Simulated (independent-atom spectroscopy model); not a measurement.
NbTl₃Se₄: neutron scattering length density

Material: NbTl₃Se₄, density 6.735 g/cm³ (from a DFT-relaxed cell). Computed from tabulated neutron scattering lengths and cross sections; absorption goes as the wavelength, and magnetic scattering is left out.

Input settings:

```yaml
task: "neutron"
elements: ["Nb", "Tl", "Se"]
counts: [1, 3, 4]
density: 6.735   # g/cm^3
wavelength: 4.0   # A
hydrogen: "none present"
```

Wavelength 4 Å.

- Scattering length density: 2.59 × 10⁻⁶ Å⁻²
- Critical q: 0.0114 Å⁻¹
- Absorption coefficient: 0.514 cm⁻¹
- Incoherent coefficient: 0.00759 cm⁻¹
- N × coherent cross section (no crystal structure): 0.267 cm⁻¹
- 1/e length, absorption and incoherent: 19.2 mm
- X-ray scattering length density at Cu Kα (rₑNΣf₁, Henke): 45.3 × 10⁻⁶ Å⁻²
